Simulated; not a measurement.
# Does relaxation matter for the field gradients of K2Te with Cu replacing K?

Start: a supercell of K2Te (antifluorite type, Fm-3m) built from a structure deposited in the COD, with all atoms left at the host's positions.

```yaml
crystal:
  lattice:
    - [0.00000, 8.15200, 8.15200]
    - [8.15200, 0.00000, 8.15200]
    - [8.15200, 8.15200, 0.00000]
  atoms:
    - { symbol: Cu, position: [0.12500, 0.12500, 0.12500] }
    - { symbol: K, position: [0.12500, 0.12500, 0.62500] }
    - { symbol: K, position: [0.12500, 0.62500, 0.12500] }
    - { symbol: K, position: [0.12500, 0.62500, 0.62500] }
    - { symbol: K, position: [0.62500, 0.12500, 0.12500] }
    - { symbol: K, position: [0.62500, 0.12500, 0.62500] }
    - { symbol: K, position: [0.62500, 0.62500, 0.12500] }
    - { symbol: K, position: [0.62500, 0.62500, 0.62500] }
    - { symbol: K, position: [0.37500, 0.37500, 0.37500] }
    - { symbol: K, position: [0.37500, 0.37500, 0.87500] }
    - { symbol: K, position: [0.37500, 0.87500, 0.37500] }
    - { symbol: K, position: [0.37500, 0.87500, 0.87500] }
    - { symbol: K, position: [0.87500, 0.37500, 0.37500] }
    - { symbol: K, position: [0.87500, 0.37500, 0.87500] }
    - { symbol: K, position: [0.87500, 0.87500, 0.37500] }
    - { symbol: K, position: [0.87500, 0.87500, 0.87500] }
    - { symbol: Te, position: [0.00000, 0.00000, 0.00000] }
    - { symbol: Te, position: [0.00000, 0.00000, 0.50000] }
    - { symbol: Te, position: [0.00000, 0.50000, 0.00000] }
    - { symbol: Te, position: [0.00000, 0.50000, 0.50000] }
    - { symbol: Te, position: [0.50000, 0.00000, 0.00000] }
    - { symbol: Te, position: [0.50000, 0.00000, 0.50000] }
    - { symbol: Te, position: [0.50000, 0.50000, 0.00000] }
    - { symbol: Te, position: [0.50000, 0.50000, 0.50000] }
```

Sites (sets of like atoms) are named by element and the number of their first atom in this list.

Level of theory: DFT, PBE, plane waves and PAW, scalar-relativistic, 420 eV cutoff, Γ-centred 2×2×2 k-points, Fermi–Dirac smearing 0.01 eV.

The largest force at the start is 0.45 eV/Å. Relaxing the ions at fixed cell moves them by 0.265 Å at most (atom 18, Te) and 0.116 Å rms. End positions:

```
CELL_PARAMETERS angstrom
0.00000 8.15200 8.15200
8.15200 0.00000 8.15200
8.15200 8.15200 0.00000
ATOMIC_POSITIONS crystal
Cu 0.12500 0.12500 0.12500
K 0.12729 0.12729 0.62271
K 0.12729 0.62271 0.12729
K 0.12729 0.62271 0.62271
K 0.62271 0.12729 0.12729
K 0.62271 0.12729 0.62271
K 0.62271 0.62271 0.12729
K 0.62500 0.62500 0.62500
K 0.37500 0.37500 0.37500
K 0.37040 0.37040 0.87960
K 0.37040 0.87960 0.37040
K 0.37040 0.87960 0.87960
K 0.87960 0.37040 0.37040
K 0.87960 0.37040 0.87960
K 0.87960 0.87960 0.37040
K 0.87500 0.87500 0.87500
Te 0.00937 0.00937 0.00937
Te 0.00937 0.00937 0.47189
Te 0.00937 0.47189 0.00937
Te 0.00059 0.49980 0.49980
Te 0.47189 0.00937 0.00937
Te 0.49980 0.00059 0.49980
Te 0.49980 0.49980 0.00059
Te 0.49980 0.49980 0.49980
```

```csv
site,atom,moved (Å),first shell before,first shell after,V_zz before (10²¹ V/m²),η before
Cu,1,0.000,"4 Te at 3.53 Å, 6 K at 4.08 Å",4 Te at 3.27 Å,0.00,–
K2,2,0.037,"4 Te at 3.53 Å, 6 K at 4.08 Å","4 Te at 3.51–3.65 Å, 6 K at 4.04–4.11 Å",0.080,0.61
K10,10,0.075,"4 Te at 3.53 Å, 1 Cu at 4.08 Å, 5 K at 4.08 Å","4 Te at 3.40–3.58 Å, 1 Cu at 4.00 Å, 5 K at 4.08–4.15 Å",-0.29,0.74
Te17,17,0.265,"7 K at 3.53 Å, 1 Cu at 3.53 Å","1 Cu at 3.27 Å, 7 K at 3.40–3.79 Å",20.6,0.00
Te20,20,0.006,8 K at 3.53 Å,8 K at 3.51–3.58 Å,-0.057,0.00
```

(1) How do the gradients change?

## Answers

(1) 

| site | atom | V_zz after | η after | change of V_zz |
| --- | --- | --- | --- | --- |
| Cu | 1 | 0.00 | – | 0.00 |
| K2 | 2 | -0.44 | 0.98 | – |
| K10 | 10 | -0.58 | 0.76 | -0.29 |
| Te17 | 17 | 22.5 | 0.00 | +1.89 |
| Te20 | 20 | -0.50 | 0.00 | -0.44 |

The largest change of V_zz along a kept axis is on Te17, from 20.6 to 22.5. In per cent, |V_zz| changes by +9 on Te (all sites that start above 0.5). On K10 V_xx and V_yy change places (or their axes turn by over 50°), so the two values of η hide a larger change. On K2 the largest principal value lies along another axis in the second run, so the two V_zz can't be compared directly. Other sites without a gradient aren't listed.

The defect repeats with the cell of 24 atoms, so it feels its images: sites between two images don't show the values beside a lone defect, and zeros or small values of η there can come from the images' arrangement. Without spin–orbit coupling the gradients at and beside Te can be off by some per cent, at some sites by more.
Before: The neighbours have not yet relaxed around the defect (largest force 0.45 eV/Å), so a real crystal will differ.
After: The relaxation keeps the site symmetry -43m of the start, so the impurity can't leave its site; a start off the site could end lower.

Run times: of two timed runs behind this (inputs of 24 atoms), the shorter took 51 s of wall time and the longer 2.5 min, on one thread of Arm Neoverse V2. Launch command: `dft run input.yaml --threads 1 --pin off --max-ram 3072MiB --backend cpu --events-out ev --progress --plain --runs-dir out`. The machines were shared, so the times are rough. The program was a development build.
